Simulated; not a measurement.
SrIrO3:

```
Ir Sr O
1.0
     3.99805    0.00000    0.00000
     0.00000    3.99805    0.00000
     0.00000    0.00000    3.99805
Ir Sr O
1 1 3
Direct
  0.50000 0.50000 0.50000
  0.00000 0.00000 0.00000
  0.00000 0.50000 0.50000
  0.50000 0.00000 0.50000
  0.50000 0.50000 0.00000
```

Measurements of this composition are mostly on another form, of space group No. 62.

- Program: an electronic-structure code
- Task: single point
- Functional: PBE
- Potentials or basis: built-in PAW
- Cutoff: 420 eV (not typed: the program's choice for these potentials)
- k mesh: 7 × 7 × 7
- Occupations: fermi-dirac, width 0.05 eV
- Spin: no spin polarisation

On this cell: pressure -0.9 GPa; largest force zero by symmetry; band gap on the k mesh none (metal or under the smearing width).

The same run follows on a disturbed copy (atoms moved at random, drawn with an rms of 0.05 Å):

```
CELL_PARAMETERS angstrom
3.99805 0.00000 0.00000
0.00000 3.99805 0.00000
0.00000 0.00000 3.99805
ATOMIC_POSITIONS crystal
Ir 0.49336 0.49103 0.50265
Sr 0.01130 0.00210 0.98824
O 0.99649 0.51151 0.50203
O 0.49966 0.00182 0.50023
O 0.50847 0.50410 0.00371
```

**Question.** What does the disturbed cell give?

**Answer.** The energy (extrapolated to zero smearing) moves by +4.2 meV/atom; pressure -0.4 GPa; largest force 0.666 eV/Å; band gap on the k mesh none (metal or under the smearing width).

Forces in eV/Å, atoms in the order of the input:
```
Ir   0.259  0.609 -0.075
Sr  -0.177 -0.144  0.118
O   -0.084  0.078  0.036
O   -0.016 -0.594  0.027
O    0.018  0.050 -0.105
```

Stress tensor (GPa, compression positive):
```
-0.60 -0.06 -0.09
-0.06 -0.01  0.03
-0.09  0.03 -0.69
```

Caveats: an odd number of electrons without spin polarisation forces a metal; a magnetic or distorted state may lie lower.

Run times: of two timed runs behind this (PBE single point; inputs of 5 atoms), the shorter needed 1.2 s of wall time and the longer 15 s, on 2 threads of Arm Neoverse V1. Launch command: `dft run input.yaml --threads 2 --pin off --max-ram 5120MiB --backend cpu --events-out ev --progress --plain --runs-dir out`. The hosts were shared with other jobs. The program was a development build.
